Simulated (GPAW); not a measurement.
# PdAu3 (Pm-3m) in GPAW: further runs

The runs below take PdAu3 through relaxation of cell and atoms, with PBEsol+D3(BJ)+ATM, PBEsol+D4.

Everything below comes from runs of GPAW 26.7.0. Logs are shortened: lines on timing, memory, paths and dates and some standing lists are left out, and cuts for length are marked. The log counts tension as positive stress, the text compression.

## (1) Starting point

Symmetry: Pm-3m, No. 221, cubic system. The conventional cell has a = 4.071 Å, b = 4.071 Å, c = 4.071 Å, α = 90.00°, β = 90.00°, γ = 90.00°. Around Au (site symmetry 4/mmm) lie 8 Au at 2.88 Å and 4 Pd at 2.88 Å. Pd (site symmetry m-3m) is surrounded by 12 Au at 2.88 Å.

The cell comes from a database or a generator and needn't be the stable form of this composition.

## (2) Relaxation of cell and atoms, PBEsol+D3(BJ)+ATM

The input, run.py:

```python
from ase import Atoms
from ase.calculators.mixing import SumCalculator
from ase.filters import FrechetCellFilter
from ase.io import write
from ase.optimize import BFGS
from dftd3.ase import DFTD3
from gpaw import GPAW, PW, setup_paths

setup_paths.insert(0, '.')

atoms = Atoms(['Au', 'Au', 'Au', 'Pd'],
              cell=[[4.07108259, 0.0, 0.0],
                    [0.0, 4.07108259, 0.0],
                    [0.0, 0.0, 4.07108259]],
              scaled_positions=[[0.5, 0.5, 0.0],
                                [0.5, 0.0, 0.5],
                                [0.0, 0.5, 0.5],
                                [0.0, 0.0, 0.0]],
              pbc=True)

calc = GPAW(mode=PW(600),
            xc='PBEsol',
            kpts={'size': (7, 7, 7), 'gamma': True},
            occupations={'name': 'fermi-dirac', 'width': 0.05},
            nbands=45,
            convergence={'density': 1e-05, 'forces': 0.0001},
            maxiter=150,
            txt='gpaw.txt')
atoms.calc = SumCalculator([calc, DFTD3(damping='d3bj', params_tweaks=dict(method='pbesol', atm=True))])
opt = BFGS(FrechetCellFilter(atoms), trajectory='relax.traj', logfile='-')
done = opt.run(fmax=0.02, steps=60)
calc.write('gs.gpw')
write('result.traj', atoms)
print('Converged:', done)
print('Cell:', atoms.cell.cellpar().round(4))
print('Volume:', round(atoms.get_volume(), 4))
print(atoms.get_scaled_positions().round(5))
```

Potentials or basis: PAW data sets generated in the run's folder for this functional, pw.

The run is started by

```bash
> gpaw-setup -f PBEsol Au Pd
> OMP_NUM_THREADS=1 python run.py
```

gpaw.txt:

```text
__  _  _
 | _ |_)|_||  |
 |__||  | ||/\| - 26.7.0

Input parameters:
  mode=PW(ecut=600.0),
  convergence={'density': 1e-05, 'forces': 0.0001},
  kpts=MonkhorstPack(size=(7, 7, 7), gamma=True),
  maxiter=150,
  nbands=45,
  occupations=Occupations(name='fermi-dirac', width=0.05),
  xc=XC(name='PBEsol')

Diagonalizing LCAO Hamiltonian
Converting LCAO to pw mode
    .---------.
   /|         |
  / |         |
 *  |         |
 |Au|         |
 |  .---------.
 | /  Au     /
 |/    Au   /
 Pd--------*

Atoms  # Å, Bohr magnetons
|   | symbol |        x |        y |        z |    initial magnetic moments |
|---|--------|----------|----------|----------|-----------------------------|
| 0 |     Au | 2.035541 | 2.035541 | 0.000000 | ( 0.0000,  0.0000,  0.0000) |
| 1 |     Au | 2.035541 | 0.000000 | 2.035541 | ( 0.0000,  0.0000,  0.0000) |
| 2 |     Au | 0.000000 | 2.035541 | 2.035541 | ( 0.0000,  0.0000,  0.0000) |
| 3 |     Pd | 0.000000 | 0.000000 | 0.000000 | ( 0.0000,  0.0000,  0.0000) |

Unit cell  # Å
| periodic |        x |        y |        z |  lengths |    angles |
|----------|----------|----------|----------|----------|-----------|
|      yes | 4.071083 | 0.000000 | 0.000000 | 4.071083 | 90.000000 |
|      yes | 0.000000 | 4.071083 | 0.000000 | 4.071083 | 90.000000 |
|      yes | 0.000000 | 0.000000 | 4.071083 | 4.071083 | 90.000000 |

Number of symmetries: 48
Symmetry operations  # r_c * U_cc + t_c -> r_c
|    | kind |            matrix            |
|----|------|------------------------------|
|  0 |  E   |  1, 0, 0,  0, 1, 0,  0, 0, 1 |
|  1 |  σ   |  1, 0, 0,  0, 1, 0,  0, 0,-1 |
|  2 |  σ   |  1, 0, 0,  0, 0, 1,  0, 1, 0 |
|  3 |  C4  |  1, 0, 0,  0, 0, 1,  0,-1, 0 |
|  4 |  C4  |  1, 0, 0,  0, 0,-1,  0, 1, 0 |
|  5 |  σ   |  1, 0, 0,  0, 0,-1,  0,-1, 0 |
|  6 |  σ   |  1, 0, 0,  0,-1, 0,  0, 0, 1 |
|  7 |  C2  |  1, 0, 0,  0,-1, 0,  0, 0,-1 |
|  8 |  σ   |  0, 1, 0,  1, 0, 0,  0, 0, 1 |
|  9 |  C2  |  0, 1, 0,  1, 0, 0,  0, 0,-1 |
| 10 |  C3  |  0, 1, 0,  0, 0, 1,  1, 0, 0 |
| 11 |  S6  |  0, 1, 0,  0, 0, 1, -1, 0, 0 |
| 12 |  S6  |  0, 1, 0,  0, 0,-1,  1, 0, 0 |
| 13 |  C3  |  0, 1, 0,  0, 0,-1, -1, 0, 0 |
[... 230 lines left out ...]
Stress tensor  # eV/Ang^3
|        x |        y |        z |
|----------|----------|----------|
| 0.018396 | 0.000000 | 0.000000 |
| 0.000000 | 0.018396 | 0.000000 |
| 0.000000 | 0.000000 | 0.018396 |

Forces  # eV/Ang
|        x |        y |       z |
|----------|----------|---------|
|  0.00000 |  0.00000 | 0.00000 |  # Au   0
| -0.00000 |  0.00000 | 0.00000 |  # Au   1
| -0.00000 | -0.00000 | 0.00000 |  # Au   2
|  0.00000 |  0.00000 | 0.00000 |  # Pd   3

Interpolating wave functions to new cell

         Au
            Au
              Au
       Pd

Atoms  # Å, Bohr magnetons
|   | symbol |         x |         y |         z |    initial magnetic moments |
|---|--------|-----------|-----------|-----------|-----------------------------|
| 0 |     Au |  2.029905 |  2.029905 | -0.000000 | ( 0.0000,  0.0000,  0.0000) |
| 1 |     Au |  2.029905 | -0.000000 |  2.029905 | ( 0.0000,  0.0000,  0.0000) |
| 2 |     Au | -0.000000 |  2.029905 |  2.029905 | ( 0.0000,  0.0000,  0.0000) |
| 3 |     Pd | -0.000000 | -0.000000 |  0.000000 | ( 0.0000,  0.0000,  0.0000) |

Unit cell  # Å
| periodic |         x |         y |         z |  lengths |    angles |
|----------|-----------|-----------|-----------|----------|-----------|
|      yes |  4.059810 | -0.000000 | -0.000000 | 4.059810 | 90.000000 |
|      yes | -0.000000 |  4.059810 | -0.000000 | 4.059810 | 90.000000 |
|      yes | -0.000000 | -0.000000 |  4.059810 | 4.059810 | 90.000000 |

Number of symmetries: 48
Symmetry operations  # r_c * U_cc + t_c -> r_c
|    | kind |            matrix            |
|----|------|------------------------------|
|  0 |  E   |  1, 0, 0,  0, 1, 0,  0, 0, 1 |
|  1 |  σ   |  1, 0, 0,  0, 1, 0,  0, 0,-1 |
|  2 |  σ   |  1, 0, 0,  0, 0, 1,  0, 1, 0 |
|  3 |  C4  |  1, 0, 0,  0, 0, 1,  0,-1, 0 |
|  4 |  C4  |  1, 0, 0,  0, 0,-1,  0, 1, 0 |
|  5 |  σ   |  1, 0, 0,  0, 0,-1,  0,-1, 0 |
|  6 |  σ   |  1, 0, 0,  0,-1, 0,  0, 0, 1 |
|  7 |  C2  |  1, 0, 0,  0,-1, 0,  0, 0,-1 |
|  8 |  σ   |  0, 1, 0,  1, 0, 0,  0, 0, 1 |
|  9 |  C2  |  0, 1, 0,  1, 0, 0,  0, 0,-1 |
| 10 |  C3  |  0, 1, 0,  0, 0, 1,  1, 0, 0 |
| 11 |  S6  |  0, 1, 0,  0, 0, 1, -1, 0, 0 |
| 12 |  S6  |  0, 1, 0,  0, 0,-1,  1, 0, 0 |
| 13 |  C3  |  0, 1, 0,  0, 0,-1, -1, 0, 0 |
[... 228 lines left out ...]
Stress tensor  # eV/Ang^3
|        x |        y |        z |
|----------|----------|----------|
| 0.009712 | 0.000000 | 0.000000 |
| 0.000000 | 0.009712 | 0.000000 |
| 0.000000 | 0.000000 | 0.009712 |

Forces  # eV/Ang
|        x |       y |       z |
|----------|---------|---------|
|  0.00000 | 0.00000 | 0.00000 |  # Au   0
|  0.00000 | 0.00000 | 0.00000 |  # Au   1
| -0.00000 | 0.00000 | 0.00000 |  # Au   2
|  0.00000 | 0.00000 | 0.00000 |  # Pd   3

Interpolating wave functions to new cell

         Au
            Au
              Au
       Pd

Atoms  # Å, Bohr magnetons
|   | symbol |         x |        y |         z |    initial magnetic moments |
|---|--------|-----------|----------|-----------|-----------------------------|
| 0 |     Au |  2.005749 | 2.005749 | -0.000000 | ( 0.0000,  0.0000,  0.0000) |
| 1 |     Au |  2.005749 | 0.000000 |  2.005749 | ( 0.0000,  0.0000,  0.0000) |
| 2 |     Au |  0.000000 | 2.005749 |  2.005749 | ( 0.0000,  0.0000,  0.0000) |
| 3 |     Pd | -0.000000 | 0.000000 | -0.000000 | ( 0.0000,  0.0000,  0.0000) |

Unit cell  # Å
| periodic |         x |        y |         z |  lengths |    angles |
|----------|-----------|----------|-----------|----------|-----------|
|      yes |  4.011498 | 0.000000 |  0.000000 | 4.011498 | 90.000000 |
|      yes |  0.000000 | 4.011498 | -0.000000 | 4.011498 | 90.000000 |
|      yes | -0.000000 | 0.000000 |  4.011498 | 4.011498 | 90.000000 |

Number of symmetries: 48
Symmetry operations  # r_c * U_cc + t_c -> r_c
|    | kind |            matrix            |
|----|------|------------------------------|
|  0 |  E   |  1, 0, 0,  0, 1, 0,  0, 0, 1 |
|  1 |  σ   |  1, 0, 0,  0, 1, 0,  0, 0,-1 |
|  2 |  σ   |  1, 0, 0,  0, 0, 1,  0, 1, 0 |
|  3 |  C4  |  1, 0, 0,  0, 0, 1,  0,-1, 0 |
|  4 |  C4  |  1, 0, 0,  0, 0,-1,  0, 1, 0 |
|  5 |  σ   |  1, 0, 0,  0, 0,-1,  0,-1, 0 |
|  6 |  σ   |  1, 0, 0,  0,-1, 0,  0, 0, 1 |
|  7 |  C2  |  1, 0, 0,  0,-1, 0,  0, 0,-1 |
|  8 |  σ   |  0, 1, 0,  1, 0, 0,  0, 0, 1 |
|  9 |  C2  |  0, 1, 0,  1, 0, 0,  0, 0,-1 |
| 10 |  C3  |  0, 1, 0,  0, 0, 1,  1, 0, 0 |
| 11 |  S6  |  0, 1, 0,  0, 0, 1, -1, 0, 0 |
| 12 |  S6  |  0, 1, 0,  0, 0,-1,  1, 0, 0 |
| 13 |  C3  |  0, 1, 0,  0, 0,-1, -1, 0, 0 |
[... 221 lines left out ...]
|         30 |        20.869 |     0.000 |
|         31 |        20.869 |     0.000 |
|        ... |               |           |
|         44 |        30.461 |     0.000 |

No gap
No difference between direct/indirect transitions

Stress tensor  # eV/Ang^3
|         x |         y |         z |
|-----------|-----------|-----------|
| -0.033018 |  0.000000 |  0.000000 |
|  0.000000 | -0.033018 | -0.000000 |
|  0.000000 | -0.000000 | -0.033018 |

Forces  # eV/Ang
|        x |        y |       z |
|----------|----------|---------|
|  0.00000 | -0.00000 | 0.00000 |  # Au   0
|  0.00000 | -0.00000 | 0.00000 |  # Au   1
| -0.00000 |  0.00000 | 0.00000 |  # Au   2
|  0.00000 | -0.00000 | 0.00000 |  # Pd   3

Interpolating wave functions to new cell

         Au
            Au
              Au
       Pd

Atoms  # Å, Bohr magnetons
|   | symbol |         x |        y |         z |    initial magnetic moments |
|---|--------|-----------|----------|-----------|-----------------------------|
| 0 |     Au |  2.007745 | 2.007745 | -0.000000 | ( 0.0000,  0.0000,  0.0000) |
| 1 |     Au |  2.007745 | 0.000000 |  2.007745 | ( 0.0000,  0.0000,  0.0000) |
| 2 |     Au |  0.000000 | 2.007745 |  2.007745 | ( 0.0000,  0.0000,  0.0000) |
| 3 |     Pd | -0.000000 | 0.000000 |  0.000000 | ( 0.0000,  0.0000,  0.0000) |

Unit cell  # Å
| periodic |         x |         y |         z |  lengths |    angles |
|----------|-----------|-----------|-----------|----------|-----------|
|      yes |  4.015489 | -0.000000 |  0.000000 | 4.015489 | 90.000000 |
|      yes |  0.000000 |  4.015489 | -0.000000 | 4.015489 | 90.000000 |
|      yes | -0.000000 |  0.000000 |  4.015489 | 4.015489 | 90.000000 |

Number of symmetries: 48
Symmetry operations  # r_c * U_cc + t_c -> r_c
|    | kind |            matrix            |
|----|------|------------------------------|
|  0 |  E   |  1, 0, 0,  0, 1, 0,  0, 0, 1 |
|  1 |  σ   |  1, 0, 0,  0, 1, 0,  0, 0,-1 |
|  2 |  σ   |  1, 0, 0,  0, 0, 1,  0, 1, 0 |
|  3 |  C4  |  1, 0, 0,  0, 0, 1,  0,-1, 0 |
|  4 |  C4  |  1, 0, 0,  0, 0,-1,  0, 1, 0 |
|  5 |  σ   |  1, 0, 0,  0, 0,-1,  0,-1, 0 |
|  6 |  σ   |  1, 0, 0,  0,-1, 0,  0, 0, 1 |
|  7 |  C2  |  1, 0, 0,  0,-1, 0,  0, 0,-1 |
|  8 |  σ   |  0, 1, 0,  1, 0, 0,  0, 0, 1 |
|  9 |  C2  |  0, 1, 0,  1, 0, 0,  0, 0,-1 |
| 10 |  C3  |  0, 1, 0,  0, 0, 1,  1, 0, 0 |
| 11 |  S6  |  0, 1, 0,  0, 0, 1, -1, 0, 0 |
| 12 |  S6  |  0, 1, 0,  0, 0,-1,  1, 0, 0 |
| 13 |  C3  |  0, 1, 0,  0, 0,-1, -1, 0, 0 |
[... 219 lines left out ...]
|         30 |        20.804 |     0.000 |
|         31 |        20.804 |     0.000 |
|        ... |               |           |
|         44 |        30.388 |     0.000 |

No gap
No difference between direct/indirect transitions

Stress tensor  # eV/Ang^3
|         x |         y |         z |
|-----------|-----------|-----------|
| -0.029123 |  0.000000 | -0.000000 |
|  0.000000 | -0.029123 | -0.000000 |
| -0.000000 | -0.000000 | -0.029123 |

Forces  # eV/Ang
|        x |        y |        z |
|----------|----------|----------|
| -0.00000 |  0.00000 |  0.00000 |  # Au   0
|  0.00000 |  0.00000 |  0.00000 |  # Au   1
|  0.00000 | -0.00000 |  0.00000 |  # Au   2
|  0.00000 |  0.00000 | -0.00000 |  # Pd   3

# Writing to gs.gpw (mode='')
```

Run time: 2.1 min. Hardware: 1 thread of Arm Neoverse V2, shared host; peak memory 0.25 GiB.

What came out:

- Free energy: -18.5610 eV
- Relaxed volume: 16.19 Å³/atom
- Relaxed cell: a = 4.015 Å, b = 4.015 Å, c = 4.015 Å, α = 90.00°, β = 90.00°, γ = 90.00°
- Space group after relaxing (to 0.05 Å): Pm-3m (No. 221)
- Energy gained by relaxing: 16.3 meV/atom
- Ionic steps: 4
- Pressure after relaxing: 0.0 GPa
- Band gap on the k mesh: none (metal or under the smearing width)
- Dispersion energy per atom: -0.553 eV

Step by step:
```
step  energy change (eV)  largest force (eV/Å)  pressure (GPa)  volume (Å³)
   1              0.0000                0.0000           -7.37        67.47
   2             -0.0233                0.0000           -6.04        66.91
   3             -0.0648                0.0000            0.57        64.55
   4             -0.0652                0.0000           -0.04        64.75
```

Final structure:
```
CELL_PARAMETERS angstrom
4.01549 0.00000 0.00000
0.00000 4.01549 0.00000
0.00000 0.00000 4.01549
ATOMIC_POSITIONS crystal
Au 0.50000 0.50000 0.00000
Au 0.50000 0.00000 0.50000
Au 0.00000 0.50000 0.50000
Pd 0.00000 0.00000 0.00000
```

Caveat: with these Cu and Au data sets, volumes or pressures lay over 1.5 % or 2 GPa off other programs in two to four cells of ten; the real-space grid changes only in steps as the cell moves; pairwise dispersion overbinds metals, which lowers pressure and volume. Spin-orbit coupling is left out, which matters for the levels of Au.

## (3) Relaxation of cell and atoms, PBEsol+D4

Edit run.py of step 2 so:

```diff
@@ -5,3 +5,3 @@
 from ase.optimize import BFGS
-from dftd3.ase import DFTD3
+from dftd4.ase import DFTD4
 from gpaw import GPAW, PW, setup_paths
@@ -28,3 +28,3 @@
             txt='gpaw.txt')
-atoms.calc = SumCalculator([calc, DFTD3(damping='d3bj', params_tweaks=dict(method='pbesol', atm=True))])
+atoms.calc = SumCalculator([calc, DFTD4(method='pbesol')])
 opt = BFGS(FrechetCellFilter(atoms), trajectory='relax.traj', logfile='-')
```

Potentials or basis: PAW data sets generated in the run's folder for this functional, pw.

The run is started by

```bash
> gpaw-setup -f PBEsol Au Pd
> OMP_NUM_THREADS=1 python run.py
```

Run time: 2.1 min. Hardware: 1 thread of Arm Neoverse V2, shared host; peak memory 0.25 GiB.

It converged, with:

- Free energy: -17.8778 eV
- Relaxed volume: 16.28 Å³/atom
- Relaxed cell: a = 4.023 Å, b = 4.023 Å, c = 4.023 Å, α = 90.00°, β = 90.00°, γ = 90.00°
- Space group after relaxing (to 0.05 Å): Pm-3m (No. 221)
- Energy gained by relaxing: 11.8 meV/atom
- Ionic steps: 4
- Pressure after relaxing: 0.0 GPa
- Band gap on the k mesh: none (metal or under the smearing width)
- Dispersion energy per atom: -0.380 eV

Step by step:
```
step  energy change (eV)  largest force (eV/Å)  pressure (GPa)  volume (Å³)
   1              0.0000                0.0000           -6.27        67.47
   2             -0.0168                0.0000           -5.13        67.00
   3             -0.0472                0.0000            0.41        64.98
   4             -0.0474                0.0000           -0.02        65.12
```

Final structure:
```cif
data_structure
_symmetry_space_group_name_H-M 'P 1'
_symmetry_Int_Tables_number 1
_cell_length_a 4.0231
_cell_length_b 4.0231
_cell_length_c 4.0231
_cell_angle_alpha 90.000
_cell_angle_beta 90.000
_cell_angle_gamma 90.000
_cell_volume 65.12
loop_
_atom_site_label
_atom_site_type_symbol
_atom_site_fract_x
_atom_site_fract_y
_atom_site_fract_z
_atom_site_occupancy
Au1 Au 0.50000 0.50000 0.00000 1
Au2 Au 0.50000 0.00000 0.50000 1
Au3 Au 0.00000 0.50000 0.50000 1
Pd1 Pd 0.00000 0.00000 0.00000 1
```

Levels at points of the mesh, in eV from the Fermi level:
| k point | band 20 | band 21 | band 22 | band 23 | band 24 | band 25 | band 26 | band 27 | band 28 | band 29 |
| --- | --- | --- | --- | --- | --- | --- | --- | --- | --- | --- |
| (0.00, 0.00, 0.00) | -0.69 | -0.69 | -0.21 | -0.21 | -0.21 | 1.74 | 1.74 | 1.74 | 6.70 | 6.70 |

Caveat: with these Cu and Au data sets, volumes or pressures lay over 1.5 % or 2 GPa off other programs in two to four cells of ten; the real-space grid changes only in steps as the cell moves; pairwise dispersion overbinds metals, which lowers pressure and volume.
